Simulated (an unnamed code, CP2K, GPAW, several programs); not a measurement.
What each method gives for AgNbO3 (Pm-3m)

AgNbO3 (Pm-3m) from a database structure, relaxed with r2SCAN in the unnamed code, was computed with several methods. The symmetry is Pm-3m (No. 221, cubic); conventional cell a = 3.961 Å, 12.43 Å³ an atom. Nb is surrounded by 6 O at 1.98 Å; Ag is surrounded by 12 O at 2.80 Å; O is surrounded by 2 Nb at 1.98 Å and 4 Ag at 2.80 Å. No spin polarisation and no zero-point or thermal motion.

```
Nb Ag O
1.0
     3.96146    0.00000    0.00000
     0.00000    3.96146    0.00000
     0.00000    0.00000    3.96146
Nb Ag O
1 1 3
Direct
  0.00000 0.00000 0.00000
  0.50000 0.50000 0.50000
  0.50000 0.00000 0.00000
  0.00000 0.50000 0.00000
  0.00000 0.00000 0.50000
```

Gaps and times are for a single point on this cell; volume and bulk modulus come from each method's own relaxation or energy curve at fixed shape. Times are rough, from shared hosts (Arm Neoverse V1), and each method has its own mesh and cell size. Gaps from k meshes are read at a limited set of points (mesh, symmetry points, PBE's band edges), so each method's own least gap may be somewhat smaller. Minimal bases can be far off for gaps. GLLB-SC's gap includes the derivative discontinuity. d marks a direct gap, i an indirect one (no mark: not told apart), a dash a value that wasn't computed or didn't pass its checks.

| method | kind | gap (eV) | own volume (Å³/atom) | bulk modulus (GPa) | atoms computed | processor time |
| --- | --- | --- | --- | --- | --- | --- |
| light PBE (260 eV, its own mesh) | light plane-wave | 1.18 i | – | – | 5 | 1.1 s |
| PBE | semilocal | 1.45 i | 12.73 | 191 | 5 | 3.2 s |
| r2SCAN | semilocal | 1.80 i | 12.43 | 212 | 5 | 7.9 s |
| PBE/SZV (CP2K) | small basis | 0.68 i | 13.21 | 185 | 5 | – |
| GLLB-SC (GPAW) | model potential | 3.40 | – | – | 5 | – |
| PBE/DZVP (CP2K) | small basis | 1.34 i | 12.77 | 190 | 5 | – |

Against r2SCAN (1.80 eV) the nearest gap at the points sampled is that of PBE (-0.35 eV) and the farthest that of GLLB-SC (GPAW) (+1.60 eV). r2SCAN is only a yardstick of convenience: semilocal gaps usually lie below measured ones, which GLLB-SC and hybrids aim to mend.

Volumes against r2SCAN's: PBE +2.4 %, PBE/SZV (CP2K) +6.3 %, PBE/DZVP (CP2K) +2.7 %.

The runs are scalar-relativistic, without spin-orbit coupling.
